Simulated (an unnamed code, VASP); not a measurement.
PtS in VASP and in the unnamed code

The input INCAR:

```
PREC = Accurate
ENCUT = 520
EDIFF = 1E-7
ISMEAR = -1
SIGMA = 0.05
LREAL = F
LASPH = T
NELM = 100
ALGO = Normal
ISIF = 2
LWAVE = F
LCHARG = F
GGA = PE
NBANDS = 24
```

Contents of KPOINTS:

```
Automatic mesh
0
Gamma
  8 8 5
```

The input POSCAR:

```
PtS
1.0
    3.4472334847      0.0000000000      0.0000000000
    0.0000000000      3.4472334847      0.0000000000
    0.0000000000      0.0000000000      6.0336311367
Pt S
2 2
Direct
    0.0000000000      0.5000000000      0.0000000000
    0.5000000000      0.0000000000      0.5000000000
    0.0000000000      0.0000000000      0.2500000000
    0.0000000000      0.0000000000      0.7500000000
```

The input input.yaml:

```yaml
crystal:
  lattice:
    - [3.4472334847, 0.0, 0.0]
    - [0.0, 3.4472334847, 0.0]
    - [0.0, 0.0, 6.0336311367]
  atoms:
    - { symbol: Pt, position: [0.0, 0.5, 0.0] }
    - { symbol: Pt, position: [0.5, 0.0, 0.5] }
    - { symbol: S, position: [0.0, 0.0, 0.25] }
    - { symbol: S, position: [0.0, 0.0, 0.75] }
hamiltonian:
  xc: pbe
  pseudopotentials: { kind: paw }
kpoints:
  mp_grid: { grid: [8, 8, 5] }
scf:
  occupations: { method: fermi_dirac, width: 0.05 }
output:
  forces: true
  stress: true
  eigenvalues: true
```

Change from the starting cell: volume scaled by 0.96.

Alike in both runs: task single point; functional PBE; k mesh 8 × 8 × 5; occupations fermi-dirac, width 0.05 eV; no spin polarisation.

|  | VASP | unnamed code |
| --- | --- | --- |
| version | VASP 6.6.1 | unnamed code |
| potentials or method | VASP PAW PBE potentials, release 64 (Pt, S) | unnamed-code PAW |
| plane-wave cutoff (eV) | 520 | 420 |
| valence electrons in the cell | 32 | 48 |

The unnamed code gave:

```
gap on the k mesh at the Fermi level (eV)       : 0.66
least direct gap on the mesh (eV)               : 0.66
pressure (GPa)                                  : 9.5
largest component of the traceless stress (GPa) : 1.58
```

Q: What did VASP give for the same quantities?

A: gap on the k mesh at the Fermi level (eV): 0.59; least direct gap on the mesh (eV): 0.59; pressure (GPa): 9.1; largest component of the traceless stress (GPa): 1.52.

The two sets of potentials don't hold the same shells in valence.

Caveats: spin-orbit coupling is left out, which moves the levels of the heavy elements; an odd mesh through Γ misses points on the zone boundary, where band edges often lie (VASP); odd divisions of the mesh miss points on the zone boundary, where band edges often lie, so the gap on the mesh can be too wide (unnamed code).

Time and hardware:

- unnamed code: 2.1 s of wall time on 2 threads of an Arm Neoverse V1, started by `dft run input.yaml --threads 2 --pin off --max-ram 5120MiB --backend cpu --events-out ev --progress --plain --runs-dir out`.

Each run was timed once on a host shared with other jobs, which can slow it. A run may also have computed things that aren't shown. The unnamed code was a development build.
